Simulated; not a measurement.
# Calculated 35Cl NMR of the central transition for TiCl4

Cell: a structure deposited in the COD, ions relaxed with PBE at fixed cell.

Space group P2_1/c (No. 14); a = 9.6700, b = 6.4737, c = 9.6820 Å, β = 102.17°.

```csv
site,Wyckoff,site symmetry,x,y,z
Ti,4e,1,0.2505,0.0773,0.1320
Cl5,4e,1,0.1889,0.3948,0.0748
Cl9,4e,1,0.0757,0.9161,0.1949
Cl13,4e,1,0.3071,0.9198,0.9531
Cl17,4e,1,0.4320,0.0755,0.3087
```

One atom of each set is listed.

Level of theory: DFT, PBE, plane waves and PAW, scalar-relativistic, 420 eV cutoff, Γ-centred 3×5×3 k-points, Fermi–Dirac smearing 0.02 eV.

35Cl has I = 3/2 and Q = -81.12 mb (Pyykkö 2018); at 9.4 T its Larmor frequency is ν₀ = 39.3 MHz. Only the quadrupole interaction is simulated: positions count from each site's isotropic chemical shift, and shift anisotropy, dipolar and J coupling are left out.

Q: Give C_Q, η, the quadrupolar product P_Q = |C_Q|(1 + η²/3)^½, the second-order isotropic shift and the breadth of the pattern (static powder) for each Cl site.

A: 

| site | first shell | C_Q (MHz) | η | P_Q (MHz) | δ_QIS (ppm) | breadth (kHz) |
| --- | --- | --- | --- | --- | --- | --- |
| Cl5 | 1 Ti at 2.18 Å | -11.8 | 0.02 | 11.8 | -2272 | 472 |
| Cl9 | 1 Ti at 2.18 Å | -12.0 | 0.03 | 12.0 | -2317 | 488 |
| Cl13 | 1 Ti at 2.18 Å | -11.9 | 0.04 | 11.9 | -2307 | 488 |
| Cl17 | 1 Ti at 2.18 Å | -12.0 | 0.03 | 12.0 | -2343 | 490 |

δ_QIS = −(ν_Q²/30ν₀²)[I(I+1) − 3/4](1 + η²/3) × 10⁶ ppm with ν_Q = 3|C_Q|/[2I(2I−1)]; it falls as 1/B₀² in ppm, and the breadth as 1/B₀ in kHz.

At Cl5, Cl9, Cl13 and Cl17 V_zz points along its bond to Ti (within 1°) in each case.

With ν_Q/ν₀ up to 0.15, terms beyond second order are no longer negligible.

The relaxation (5 steps) took 3.4 min of wall time (3.4 min of CPU time) and 1.2 GiB at its peak, on 1 thread of Arm Neoverse V2 (aarch64; 8 cores open to the job, memory cap 3.0 GiB, no GPU), a shared host with a load of 0.5 a core.
